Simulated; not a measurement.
SnSb (Stistaite):

```
CELL_PARAMETERS angstrom
2.15341 1.24327 3.57375
-2.15341 1.24327 3.57375
0.00000 -2.48655 3.57375
ATOMIC_POSITIONS crystal
Sb 0.50000 0.50000 0.50000
Sn 0.00000 0.00000 0.00000
```

Base run:

```yaml
Program: an electronic-structure code
Functional: PBEsol
Potentials_or_basis: built-in PAW
Cutoff: "420 eV (not typed: the program's choice for these potentials)"
k_mesh: 8 × 8 × 8
Occupations: fermi-dirac, width 0.05 eV
Spin: no spin polarisation
```

Its results: band gap on the k mesh none (metal or under the smearing width); pressure -1.0 GPa.

Problem. The run is repeated on the same cell with these changes: functional from PBEsol to LDA. What comes out?

Solution. Band gap on the k mesh none (metal or under the smearing width); pressure -2.4 GPa.

LDA binds more tightly than PBEsol, so the same cell stands under less pressure.

Caveats: spin-orbit coupling is left out, which moves the levels of the heavy elements; the PAW data sets come from PBE, with cores solved anew for the run's functional, which leaves a small shift of forces and pressure.

Wall-clock times with 2 atoms in the input: PBEsol band structure, 2.3 s; LDA band structure, 3 s. They ran on 2 threads of Intel Xeon 6975P-C (Granite Rapids). The times give a sense of scale, and aren't a controlled comparison. The hosts were shared, so the times are rough. The program was a development build.
